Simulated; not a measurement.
A run of the program is set up as follows.

File input.yaml:

```yaml
crystal:
  lattice:
    - [4.17876004, 0.0, 0.0]
    - [0.0, 4.17876004, 0.0]
    - [0.0, 0.0, 4.17876004]
  atoms:
    - { symbol: Hg, position: [0.5, 0.5, 0.5] }
    - { symbol: Ba, position: [0.0, 0.0, 0.0] }
hamiltonian:
  xc: pbesol
  pseudopotentials: { kind: paw }
kpoints:
  mp_grid: { grid: [5, 5, 5] }
  band_path:
    path:
      - [[0.0, 0.0, 0.0], [0.0, 0.5, 0.0], [0.5, 0.5, 0.0], [0.0, 0.0, 0.0], [0.5, 0.5, 0.5], [0.0, 0.5, 0.0]]
      - [[0.5, 0.5, 0.0], [0.5, 0.5, 0.5]]
    npoints: 14
scf:
  occupations: { method: fermi_dirac, width: 0.05 }
  n_extra_bands: 6
output:
  forces: true
  stress: true
  eigenvalues: true
  fatbands: false
```

Potentials or basis: built-in PAW.

Launch:

```sh
$ dft run input.yaml --threads 2 --pin off --max-ram 5632MiB --backend cpu --events-out ev --progress --plain --runs-dir out
```

**Question.** What does it give for the pressure?

**Answer.** -1.5 GPa.

**Question.** Estimate the band gap on the k mesh.

**Answer.** None (metal or under the smearing width).

Levels at the corners of the path, in eV from the Fermi level:
```tsv
point	band 13	band 14	band 15	band 16	band 17	band 18
Γ	-6.95	-6.13	0.82	0.82	3.61	3.61
X	-6.91	-4.26	-1.98	0.97	1.58	1.58
M	-6.77	-4.44	0.59	0.59	1.20	3.43
Γ	-6.95	-6.13	0.82	0.82	3.61	3.61
R	-6.76	-3.01	-1.19	-1.19	-1.19	5.45
X	-6.91	-4.26	-1.98	0.97	1.58	1.58
M	-6.77	-4.44	0.59	0.59	1.20	3.43
R	-6.76	-3.01	-1.19	-1.19	-1.19	5.45
```

Caveat: spin-orbit coupling is left out, which moves the levels of the heavy elements; the PAW data sets come from PBE, with cores solved anew for the run's functional, which leaves a small shift of forces and pressure.

Time and hardware: the PBEsol band structure behind this (2 atoms in its input) needed 2.2 s of wall time on 2 threads of Arm Neoverse V1, with a peak memory of 0.34 GiB. The host was shared with other jobs. The program was a development build.
